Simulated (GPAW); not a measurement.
The system is TaS2.

```
CELL_PARAMETERS angstrom
3.33852 0.00000 0.00000
-1.66926 2.89124 0.00000
0.00000 0.00000 12.55107
ATOMIC_POSITIONS crystal
Ta 0.00000 0.00000 0.75000
Ta 0.00000 0.00000 0.25000
S 0.33333 0.66667 0.37347
S 0.66667 0.33333 0.87347
S 0.66667 0.33333 0.62653
S 0.33333 0.66667 0.12653
```

The cell is a database's computed one.

| Item | Value |
| --- | --- |
| Program | GPAW 26.7.0 |
| Task | relaxation of cell and atoms |
| Functional | WC |
| Potentials or basis | PAW data sets generated in the run's folder for this functional |
| Cutoff | 600 eV |
| Basis | pw |
| k mesh | 6 × 6 × 2 |
| Occupations | fermi-dirac, width 0.05 eV |
| Spin | no spin polarisation |

At the start: pressure -2.1 GPa; volume 20.19 Å³/atom.

Task: Where does the relaxation end?

Result: Over 12 steps the energy falls by 8.6 meV/atom and the volume is 18.82 Å³/atom (-6.8 %); space group P6_3/mmc (No. 194, to 0.05 Å).

Step by step:
```csv
step,energy change (eV),largest force (eV/Å),pressure (GPa),volume (Å³)
1,0.0000,0.0570,-2.12,121.15
2,-0.0045,0.0618,-1.96,120.92
3,-0.0345,0.0890,0.20,117.90
4,-0.0351,0.0646,0.06,117.94
5,-0.0360,0.0007,-0.24,117.91
6,-0.0362,0.0089,-0.29,117.87
7,-0.0383,0.0722,-0.55,117.37
8,-0.0415,0.1342,-0.79,116.38
9,-0.0470,0.1913,-0.92,114.21
10,-0.0501,0.1507,-0.65,113.07
11,-0.0519,0.0288,-0.12,112.80
12,-0.0518,0.0004,0.00,112.94
```

Final structure:
```
Ta S
1.0
     3.29535    0.00000    0.00000
    -1.64767    2.85385    0.00000
     0.00000    0.00000   12.00937
Ta S
2 4
Direct
  0.00000 0.00000 0.75000
  0.00000 0.00000 0.25000
  0.33333 0.66667 0.38034
  0.66667 0.33333 0.88034
  0.66667 0.33333 0.61966
  0.33333 0.66667 0.11966
```

Caveat: the k mesh is coarse (spacing up to 0.36 Å⁻¹), so the values aren't converged; the real-space grid changes only in steps as the cell moves; this functional lacks dispersion, which binds the layers, so the pressure and a relaxed spacing across them are unreliable.

Run time: the WC cell relaxation behind this (6 atoms in its input) took 8.3 min of wall time on one thread of Arm Neoverse V2. The host was shared, so the time is rough.
